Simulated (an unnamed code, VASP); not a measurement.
Given: the input of a run of VASP 6.6.1 on TaS2.

Contents of INCAR:

```
SYSTEM = TaS2
PREC = Accurate ; ENCUT = 600
EDIFF = 1E-7 ; ISMEAR = -1
SIGMA = 0.05 ; LREAL = .FALSE.
LASPH = .TRUE. ; NELM = 80
ALGO = Normal ; ISIF = 3
LWAVE = .FALSE. ; LCHARG = .FALSE.
IBRION = 2 ; NSW = 60
EDIFFG = -0.01
```

Contents of KPOINTS:

```
Automatic mesh
0
G
  9 9 3
  0 0 0
```

The input POSCAR:

```
TaS2
1.0
    3.3385202152      0.0000000000      0.0000000000
   -1.6692601076      2.8912433174      0.0000000000
    0.0000000000      0.0000000000     12.5510734900
Ta S
2 4
Direct
    0.0000000000      0.0000000000      0.7500000000
    0.0000000000      0.0000000000      0.2500000000
    0.3333333333      0.6666666667      0.3734672200
    0.6666666667      0.3333333333      0.8734672200
    0.6666666667      0.3333333333      0.6265327800
    0.3333333333      0.6666666667      0.1265327800
```

Potentials or basis: VASP PAW LDA potentials, release 64 (Ta_pv, S).

Command:

```console
$ cat potpaw_LDA.64/Ta_pv/POTCAR potpaw_LDA.64/S/POTCAR > POTCAR
$ mpirun -np 1 vasp_std > vasp.out
```

Problem. Translate it to the unnamed code. Potentials there: unnamed-code PAW.

Solution. As run (the cutoff follows the program's own potentials):

File input.yaml:

```yaml
crystal:
  lattice:
    - [3.3385202152, 0.0, 0.0]
    - [-1.6692601076, 2.8912433174, 0.0]
    - [0.0, 0.0, 12.55107349]
  atoms:
    - { symbol: Ta, position: [0.0, 0.0, 0.75] }
    - { symbol: Ta, position: [0.0, 0.0, 0.25] }
    - { symbol: S, position: [0.3333333333, 0.6666666667, 0.37346722] }
    - { symbol: S, position: [0.6666666667, 0.3333333333, 0.87346722] }
    - { symbol: S, position: [0.6666666667, 0.3333333333, 0.62653278] }
    - { symbol: S, position: [0.3333333333, 0.6666666667, 0.12653278] }
hamiltonian:
  xc: lda
  pseudopotentials: { kind: paw }
kpoints:
  mp_grid: { grid: [9, 9, 3] }
scf:
  occupations: { method: fermi_dirac, width: 0.05 }
output:
  forces: true
  stress: true
relax:
  f_tol: 0.01
  max_steps: 40
  cell: { stress_tol: 0.05 }
```

Potentials or basis: unnamed-code PAW.

Launch:

```sh
$ dft run input.yaml --threads 2 --pin off --max-ram 5632MiB --backend cpu --events-out ev --progress --plain --runs-dir out
```

Both were run:

|  | VASP | unnamed code | unnamed code less VASP |
| --- | --- | --- | --- |
| relaxed volume (Å³/atom) | 17.88 | 17.80 | -0.079 |
| relaxed cell length with the largest relative difference (Å) | 11.556 | 11.524 | -0.0320 |
| energy change over the relaxation (meV/atom) | -28 | -30 | -1.5 |

The two sets of potentials don't hold the same shells in valence.

Caveats: the plane-wave basis is chosen anew once the cell has moved, so the energies of steps on either side of that aren't comparable (unnamed code); the PAW data sets come from PBE, with cores solved anew for the run's functional, which leaves a small shift of forces and pressure (unnamed code). Spin-orbit coupling is left out, which matters for the levels of Ta.

Time and hardware:

- unnamed code: 38 s of wall time on 2 threads of an Intel Xeon at 2.5 GHz (Skylake/Cascade Lake), started by `dft run input.yaml --threads 2 --pin off --max-ram 5632MiB --backend cpu --events-out ev --progress --plain --runs-dir out`.

Each run was timed once on a shared host, so it is rough. The unnamed code's time covers its whole relaxation, of 9 steps. The unnamed code was a development build. These times show the scale of the cost.
